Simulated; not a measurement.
Run this with the DFT code, driven from Python and show what comes out.

`smco2si2_convert.py`
```python
import dft as az

XC = "lda"
MESH = (8, 8, 8)
OCCUPATIONS = "fermi_dirac"
WIDTH_EV = 0.1
TOLERANCE = 1e-08


def main() -> None:
    system = (
        az.Lattice.from_parameters(3.893119, 3.893119, 9.846537, alpha=90, beta=90, gamma=90)
        .space_group(139, hermann_mauguin="I4/mmm")
        .atom("Sm", (0.0, 0.0, 0.0))
        .atom("Co", (0.5, 0.0, 0.25))
        .atom("Si", (0.5, 0.5, 0.132365))
        .primitive()
        .moments(Sm=5, Co=2.5)
    )

    calc = (
        system.calculation()
        .functional(XC)
        .kpoints(mesh=MESH, center="gamma")
        .occupations(OCCUPATIONS, width=WIDTH_EV)
        .spin("collinear")
        .scf(tolerance=TOLERANCE)
        .optics(broadening_width=0.1)
    )
    print(calc.to_yaml(atoms="all"))


if __name__ == "__main__":
    main()
```

```console
$ python smco2si2_convert.py
crystal:
  lattice:
    - [-1.9465594999999996, 1.9465595000000002, 4.9232685]
    - [1.9465595, -1.9465594999999998, 4.9232685]
    - [1.9465595, 1.9465594999999998, -4.9232685]
  atoms:
    - { symbol: Sm, position: [0.0, 0.0, 0.0] }
    - { symbol: Co, position: [0.25, 0.75, 0.5] }
    - { symbol: Co, position: [0.75, 0.25, 0.5] }
    - { symbol: Si, position: [0.6323650000000001, 0.6323650000000001, 0.0] }
    - { symbol: Si, position: [0.367635, 0.367635, 0.0] }
  conventional_axes:
    - [0, 1, 1]
    - [1, 0, 1]
    - [1, 1, 0]
kpoints:
  mp_grid:
    grid: [8, 8, 8]
    shift: [0.0, 0.0, 0.0]
hamiltonian:
  xc: lda
magnetization:
  spin_polarized: true
  per_species:
    Co: 2.5
    Sm: 5.0
scf:
  convergence:
    dr2_threshold: 1.0e-08
  occupations:
    method: fermi_dirac
    width: 0.1
output:
  optics:
    sigma: 0.1
```

The input is only written out: it wasn't run, and its settings aren't tested. The structure comes from a database and needn't be a stable phase.

Time and hardware: the run behind this (5 atoms in its input) took 0.3 s of wall time on one thread of Arm Neoverse V2. The host was shared, and the program was a development build.
